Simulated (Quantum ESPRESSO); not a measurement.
Crystal: AlP.

```xyz
2
Lattice="0.0000 2.7255 2.7255 2.7255 0.0000 2.7255 2.7255 2.7255 0.0000" Properties=species:S:1:pos:R:3 pbc="T T T"
P     4.0882    4.0882    4.0882
Al    0.0000    0.0000    0.0000
```

Base run:

* Program: Quantum ESPRESSO 7.5
* Functional: AM05
* Potentials or basis: GBRV 1.5 PBE
* Cutoff: 612 eV
* Density cutoff: 4898 eV
* k mesh: 8 × 8 × 8, shifted
* Occupations: fermi-dirac, width 0.05 eV
* Spin: no spin polarisation

Its results: pressure 1.2 GPa; electronic dielectric tensor (diagonal) 8.29.

Q: After a change of settings the same cell gave: pressure 2.6 GPa; electronic dielectric tensor (diagonal) 8.11. Which change was it?
A. functional from AM05 to BLYP
B. functional from AM05 to PBE
C. functional from AM05 to PBEsol; potentials or basis from GBRV 1.5 PBE to GBRV 1.5 PBEsol
D. functional from AM05 to LDA; potentials or basis from GBRV 1.5 PBE to GBRV 1.5 LDA

A: B.

PBE binds less tightly than AM05, so the same cell stands under more pressure.

Caveats: the potentials were made for another functional, which shifts forces and pressure (some runs).

Run times: 6 timed runs behind this (inputs of 2 atoms) needed 49 to 70 s of wall time each (median 68 s), on one thread of Intel Xeon 6975P-C (Granite Rapids). The hosts were shared with other jobs.
